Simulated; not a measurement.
# TiTeSe (P3m1): a series of runs

One crystal, TiTeSe, is run at these levels: PBEsol; tasks: relaxation of cell and atoms.

Everything below comes from runs of the program. Logs are shortened: lines on timing, memory, paths and dates and some standing lists are left out, and cuts for length are marked.

### 1 Starting point

The structure is trigonal, space group P3m1 (No. 156). Conventional cell: a = 3.685 Å, b = 3.685 Å, c = 6.635 Å, α = 90.00°, β = 90.00°, γ = 120.00°. Te (site symmetry 3m) is surrounded by 3 Ti at 2.79 Å. Se (site symmetry 3m) has 3 Ti at 2.54 Å as nearest neighbours. Ti (site symmetry 3m) has 3 Se at 2.54 Å and 3 Te at 2.79 Å as nearest neighbours.

The cell comes from a database or a generator and needn't be the stable form of this composition.

### 2 Relaxation of cell and atoms, PBEsol

input.yaml reads:

```yaml
crystal:
  lattice:
    - [3.6851279116, 0.0, 0.0]
    - [-1.8425639558, 3.1914143876, 0.0]
    - [0.0, 0.0, 6.6347506049]
  atoms:
    - { symbol: Te, position: [0.6666666667, 0.3333333333, 0.25166794] }
    - { symbol: Se, position: [0.3333333333, 0.6666666667, 0.76961768] }
    - { symbol: Ti, position: [0.0, 0.0, 0.97871539] }
kpoints:
  mp_grid: { grid: [8, 8, 4] }
scf:
  occupations: { method: fermi_dirac, width: 0.05 }
hamiltonian:
  xc: pbesol
  pseudopotentials: { kind: all_electron, lapw: { basis_error: 0.002 } }
output:
  forces: true
  stress: true
relax:
  f_tol: 0.02
  max_steps: 60
  cell: {}
```

Potentials or basis: all-electron LAPW, scalar-relativistic.

Command:

```console
> dft run input.yaml --threads 2 --pin off --max-ram 8192MiB --backend cpu --events-out ev --progress --plain --runs-dir out
```

Standard output:

```text
Warning: RAYON_NUM_THREADS=2 ignored (pool sized by the plan → 2); use --threads N
The last accepted step is kept in <dir> (removed where the run ends without a failure and the disk answers)
LAPW: plane waves up to 8.367 Å⁻¹, error target 2.0e-3 eV per atom; small_component_spin mean_spin; Ti in spheres of 1.228 Å, 12 of its electrons in bands, Dirac shells []; Se in spheres of 1.235 Å, 24 of its electrons in bands, Dirac shells []; Te in spheres of 1.323 Å, 24 of its electrons in bands, Dirac shells [] (how accurate: hamiltonian.pseudopotentials.lapw.basis_error, Limitations)
Engine: dft, aarch64-unknown-linux-gnu
Pseudopotentials: kind: all_electron
Pseudopotential: Te, LAPW, valence charge 24, lapw/all_electron/scalar/gaussian/Te, Koelling and Harmon's equation, gaussian nucleus
Pseudopotential: Se, LAPW, valence charge 24, lapw/all_electron/scalar/gaussian/Se, Koelling and Harmon's equation, gaussian nucleus
Pseudopotential: Ti, LAPW, valence charge 12, lapw/all_electron/scalar/gaussian/Ti, Koelling and Harmon's equation, gaussian nucleus
Functional definition: PBEsol
  exchange = pbesol_x
  correlation = pbesol_c
Crystal: 3 atoms, lattice volume = 78.030 Å³
Basis set: ecut = 266.7298266437525 eV, 749 PW (Γ), exchange–correlation at level 2
Bands: 36, of which v1, the nominal top of the filled ones, is band 30 counted from 1 (29 counted from 0)
Symmetry: 6 space group operations
Space group: P3m1 (ITA 156), of the structure as read, at distance tolerance 4.3e-5 Å
k-points: 35 of 256 (time reversal used)
Non-local potential: Te, projectors of the file, none
Non-local potential: Se, projectors of the file, none
Non-local potential: Ti, projectors of the file, none
Initial density: superposition of atomic densities (chi_scale 0.1, normalization cell, long waves kept (reshape's long-wave potential 0.18 eV rms))
Initial wavefunctions: plane waves of lowest kinetic energy (no species holds an atomic orbital)
Functional: x = pbesol(κ = 0.804, μ = 0.12345679012345678), c = pbesol(β = 0.046)
iter 1 solved again at ethr=1.72e-3 eV; its pass at ethr=1.00e-1 eV (dr2=1.03e0 eV) is discarded
SCF iter   1: F=—  HF=-274097.457378 eV  |F-HF|=—  |Δ(HF+E_count)|=         —  Δρ=2.56e-2  dr2=1.03e0  ethr=1.72e-3  ⟨swp⟩=2.0  Hψ=8531  notcnv=0
preconditioner: auto → LDOS  [metal: Δε(μ)=0.088 eV  Ē_g=7.557 eV  σ=0.050 eV  W_gap=0.39  n_scr=22 (ndim 8)  ℏωp=16.8 eV  f_vac=0.097  D(μ)=0.96/eV (n_scr^D=2)  β→1.0]
SCF iter   2: F=—  HF=-274097.527647 eV  |F-HF|=—  |Δ(HF+E_count)|=   7.03e-2  Δρ=2.07e-2  dr2=1.69e0  ethr=1.72e-3  ⟨swp⟩=3.5  Hψ=4320  notcnv=0
iter 3 solved again at ethr=1.23e-4 eV; its pass at ethr=1.72e-3 eV (dr2=7.41e-2 eV) is discarded
SCF iter   3: F=—  HF=-274097.103335 eV  |F-HF|=—  |Δ(HF+E_count)|=   4.24e-1  Δρ=4.68e-3  dr2=7.35e-2  ethr=1.23e-4  ⟨swp⟩=2.0  Hψ=6756  notcnv=0
SCF iter   4: F=—  HF=-274097.091956 eV  |F-HF|=—  |Δ(HF+E_count)|=         —  Δρ=2.12e-3  dr2=5.93e-3  ethr=1.22e-4  ⟨swp⟩=2.0  Hψ=3803  notcnv=0
the basis was enlarged: its passes take 183.9 KiB over the memory plan, 2 of 2 planned eigensolver slots
SCF iter   5: F=—  HF=-274097.090821 eV  |F-HF|=—  |Δ(HF+E_count)|=   1.13e-3  Δρ=4.14e-4  dr2=1.18e-4  ethr=9.89e-6  ⟨swp⟩=2.0  Hψ=3627  notcnv=0
SCF iter   6: F=—  HF=-274097.090803 eV  |F-HF|=—  |Δ(HF+E_count)|=   1.73e-5  Δρ=1.28e-4  dr2=1.07e-5  ethr=1.97e-7  ⟨swp⟩=2.0  Hψ=3627  notcnv=0
[... 74 lines left out ...]
SCF iter   3: F=—  HF=-274097.154352 eV  |F-HF|=—  |Δ(HF+E_count)|=   8.29e-6  Δρ=1.61e-5  dr2=4.06e-7  ethr=6.81e-10  ⟨swp⟩=2.1  Hψ=6230  notcnv=0
SCF iter   4: F=-274097.154352 eV  HF=-274097.154352 eV  |F-HF|=3.95e-8  |Δ(HF+E_count)|=   4.94e-8  Δρ=5.72e-6  dr2=2.93e-8  ethr=6.77e-10  ⟨swp⟩=2.0  Hψ=3621  notcnv=0
SCF 7 converged in 4 iterations: F = -274097.154352 eV  dr2 = 2.93e-8
relax step   7: F+E_penalty+E_count = -274097.15435224 eV  Δ(F+E_penalty+E_count) = -2.224e-5 eV  max|allowed force component| = 2.119e-3 eV/Å  Δτ_max = 0.0007 Å  P = -0.001 GPa  Ω = 70.107 Å³  (4 SCF iters, accepted)
iter 1 solved again at ethr=6.86e-11 eV; its pass at ethr=1.00e-1 eV (dr2=4.12e-8 eV) is discarded
SCF iter   1: F=—  HF=-274097.154360 eV  |F-HF|=—  |Δ(HF+E_count)|=         —  Δρ=7.12e-6  dr2=2.93e-8  ethr=6.86e-11  ⟨swp⟩=5.1  Hψ=9184  notcnv=0  reapply=15
preconditioner: auto → LDOS  [metal: Δε(μ)=0.061 eV  Ē_g=7.595 eV  σ=0.050 eV  W_gap=0.30  n_scr=22 (ndim 8)  ℏωp=17.7 eV  f_vac=0.044  D(μ)=1.62/eV (n_scr^D=10)  β→1.0]
SCF iter   2: F=-274097.154359 eV  HF=-274097.154359 eV  |F-HF|=3.80e-8  |Δ(HF+E_count)|=   3.81e-7  Δρ=3.95e-6  dr2=2.26e-8  ethr=4.89e-11  ⟨swp⟩=3.0  Hψ=3871  notcnv=0
SCF 8 converged in 2 iterations: F = -274097.154359 eV  dr2 = 2.26e-8
relax step   8: F+E_penalty+E_count = -274097.15435908 eV  Δ(F+E_penalty+E_count) = -6.843e-6 eV  max|allowed force component| = 1.954e-3 eV/Å  Δτ_max = 0.0000 Å  P = -0.001 GPa  Ω = 70.107 Å³  stress off target by 1.51e-2 GPa  SCF on the basis re-selected at this cell (its energy is not comparable with the rows above)  (2 SCF iters)
basis re-selected at this cell: Δ(F+E_penalty+E_count) = -6.843e-6 eV, ΔP = +0.000 GPa vs the last step (what re-selecting the basis moved, after the strain that the cell walked since its last selection, with what the two solves' SCF thresholds leave and, on support functions, any second-order correction that the steps lacked; it is no measure of the basis error at this ecutwfc). This SCF's stress stands 1.51e-2 GPa from its target on what of the cell is left free (relax.cell.stress_tol is 5.00e-2 GPa) and its largest allowed force component is 1.95e-3 eV/Å (relax.f_tol is 2.00e-2 eV/Å): within both
SCF converged after 2 iterations
Free energy (F): -274097.154359 eV
Harris-Foulkes:  -274097.154359 eV  (|F-HF|=3.80e-8)
Internal energy: -274097.141846 eV  (E = F + TS)
E sigma→0 (E₀):  -274097.148103 eV
Entropy (-TS):   -0.012513 eV (-4.171 meV/atom)
Fermi energy:    11.753787 eV
--- Per-component energies (eV) ---
  E_band       = -2800.227537
  E_kinetic    = 286228.432596
  E_xc         = -8184.707100
  E_electrostatic = -552140.867342  (all electrons and nuclei)
  E_smearing   = -0.012513  (= −TS)
  E_closure    = 0.000000  (closes the sum)
  E_atoms      = -274079.754896  (free atoms, spherical and without spin; not in F)
  Σ components = -274097.154359   (vs F -274097.154359, Δ=0.00e0)
  Basis errors (estimates in eV, not in F): energy 9.7e-4 per atom: plane waves 9.0e-4 (5.3e-4 summed), levels above the bands 1.6e-39, relativity 2.5e-8, radial functions 5.9e-5, core shells 6.5e-6; eigenvalues (radial functions only) 8.3e-7; not estimated: angular momenta, meshes, grids; target (lapw.basis_error) 2.0e-3; muffin-tin radii Ti 1.185 Å, Se 1.192 Å, Te 1.277 Å
--- Forces (eV/Å), atoms counted from 1 ---
  atom   1  Te    -0.00000000     0.00000000    -0.00132957
  atom   2  Se     0.00000000     0.00000000    -0.00061003
  atom   3  Ti     0.00000000    -0.00000000     0.00196063
  max |Σ_I F_I| component: 2.10e-5 eV/Å
--- Stress (GPa, compression-positive) ---
        0.006485       0.000000      -0.000000
       -0.000000       0.006485      -0.000000
       -0.000000      -0.000000      -0.015054
  P = ⅓ Tr σ = -0.0007 GPa (-0.007 kbar)
--- Relaxed structure (7 steps of the walk, 6 accepted, 1 SCFs on fresh bases) ---
  F+E_penalty+E_count = -274097.15435908 eV   max|allowed force component| = 1.954e-3 eV/Å   (the final SCF, on the basis selected at the relaxed cell)
  cell:  # Å, volume = 70.1072 Å³
    - [3.5731005187091522, -5.536283761771042e-35, 2.768141880885521e-35]
    - [-1.7865502593545761, 3.094395819477481, 2.683100629487885e-33]
    - [4.983797431008916e-35, 5.6067721098850324e-33, 6.340762905248784]
  atoms:
    - { symbol: Te, position: [0.6666666666666666, 0.3333333333333333, 0.269559648580877] }
    - { symbol: Se, position: [0.3333333333333333, 0.6666666666666666, 0.7518073561189277] }
    - { symbol: Ti, position: [-4.620925197411194e-34, -8.951504684744336e-34, 0.9786340053001952] }
```

It took 83 s on 2 threads of Arm Neoverse V2, shared host; peak memory 0.41 GiB.

Results:

```yaml
Free_energy: -274097.1544 eV
Relaxed_volume: 23.37 Å³/atom
Relaxed_cell: a = 3.573 Å, b = 3.573 Å, c = 6.341 Å, α = 90.00°, β = 90.00°, γ = 120.00°
Space_group_after_relaxing_to_0.05_Å: P3m1 (No. 156)
Energy_gained_by_relaxing: 21.2 meV/atom
Ionic_steps: 7
Pressure_after_relaxing: 0.0 GPa
```

Step by step:
```csv
step,energy change (eV),largest force (eV/Å),volume (Å³)
1,0.0000,0.1038,78.03
2,-0.0482,0.1857,68.95
3,-0.0592,0.1920,71.27
4,-0.0631,0.0173,70.54
5,-0.0635,0.0142,70.11
6,-0.0635,0.0021,70.11
7,-0.0636,0.0020,70.11
```

Final structure:
```yaml
crystal:
  lattice:
    - [3.57310, 0.00000, 0.00000]
    - [-1.78655, 3.09440, 0.00000]
    - [0.00000, 0.00000, 6.34076]
  atoms:
    - { symbol: Te, position: [0.66667, 0.33333, 0.26956] }
    - { symbol: Se, position: [0.33333, 0.66667, 0.75181] }
    - { symbol: Ti, position: [0.00000, 0.00000, 0.97863] }
```

Caveat: this functional lacks dispersion, which binds the layers, so the pressure and a relaxed spacing across them are unreliable.

### 3 Relaxation of cell and atoms, PBEsol, target pressure 5 GPa, at which the enthalpy is minimised

input.yaml, as its differences from that of step 2:

```diff
@@ -22,2 +22,2 @@
   max_steps: 60
-  cell: {}
+  cell: { p_target: 5 }
```

Potentials or basis: all-electron LAPW, scalar-relativistic.

Command:

```console
> dft run input.yaml --threads 2 --pin off --max-ram 8192MiB --backend cpu --events-out ev --progress --plain --runs-dir out
```

Wall time 85 s (2 threads of Arm Neoverse V2, shared host); peak memory 0.41 GiB.

The run converged. Its results:

```
Free energy                                            : -274097.0614 eV
Relaxed volume                                         : 21.00 Å³/atom
Relaxed cell                                           : a = 3.488 Å, b = 3.488 Å, c = 5.979 Å, α = 90.00°, β = 90.00°, γ = 120.00°
Space group after relaxing (to 0.05 Å)                 : P3m1 (No. 156)
Energy change on relaxing (the enthalpy is what falls) : +9.8 meV/atom
Ionic steps                                            : 8
Pressure after relaxing                                : 5.0 GPa
Largest force after relaxing                           : 0.004 eV/Å
```

Forces on the atoms (eV/Å):
```
Te   0.000  0.000 -0.002
Se   0.000  0.000 -0.002
Ti   0.000  0.000  0.004
```

Step by step:
```tsv
step	energy change (eV)	largest force (eV/Å)	volume (Å³)
1	0.0000	0.1038	78.03
2	-0.0342	0.3845	68.04
3	0.0624	0.4031	62.39
4	0.0300	0.0730	63.04
5	0.0313	0.0282	62.95
6	0.0290	0.0246	63.03
7	0.0295	0.0037	63.01
8	0.0294	0.0038	63.01
```

Final structure:
```yaml
crystal:
  lattice:
    - [3.48843, 0.00000, 0.00000]
    - [-1.74421, 3.02107, 0.00000]
    - [0.00000, 0.00000, 5.97878]
  atoms:
    - { symbol: Te, position: [0.66667, 0.33333, 0.28620] }
    - { symbol: Se, position: [0.33333, 0.66667, 0.73397] }
    - { symbol: Ti, position: [0.00000, 0.00000, 0.97984] }
```

Caveat: the volume moved by over 15 %; this functional lacks dispersion, which binds the layers, so the pressure and a relaxed spacing across them are unreliable. The run has no spin-orbit coupling, so splittings on Te are missing.
